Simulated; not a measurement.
P: field gradients at two levels of theory

Cell: a COD entry whose atoms were relaxed with PBE, the cell held.

```
P
1.0
     1.65545   -5.15950    0.00000
     1.65545    5.15950    0.00000
     0.00000    0.00000    4.31700
P
4
Cartesian
  1.6555 -4.0835 0.3345
  1.6555 -1.0760 2.4930
  1.6555 4.0835 3.9825
  1.6555 1.0760 1.8240
```

Atoms are numbered from 1 in the order listed; like atoms form one site, named after its first atom.

First run. Level of theory: DFT, PBE, plane waves and PAW, scalar-relativistic, 420 eV cutoff, Γ-centred 15×15×11 k-points, Fermi–Dirac smearing 0.05 eV.

| site | atom | V_zz (10²¹ V/m²) | η |
| --- | --- | --- | --- |
| P | 1 | -7.18 | 0.06 |

Second run. The same atoms and settings, except that the functional is r2SCAN and the cutoff is 500 eV.

Question: Given the first result, estimate the second.

Answer: 

```json
{"site": "P", "atom": "1", "V_zz": "-7.70", "η": "0.07", "change of V_zz": "-0.52"}
```

The largest change of V_zz is on P, from -7.18 to -7.70.

With no gap above 0.1 eV, as in a metal, the gradients can converge slowly in k. Semilocal functionals make gaps too small and can close them, so the real compound need not be a metal.
For the second run: The largest force is 0.3 eV/Å, so the atoms aren't at the calculated equilibrium and relaxing them would move these values.

Run times: of two timed runs behind this (inputs of 4 atoms), the shorter took 31 s of wall time and the longer 39 s, on one thread of Intel Xeon 6975P-C (Granite Rapids). Launch command: `dft run input.yaml --threads 1 --pin off --max-ram 3072MiB --backend cpu --events-out ev --progress --plain --runs-dir out`. The hosts were shared, and the program was a development build.
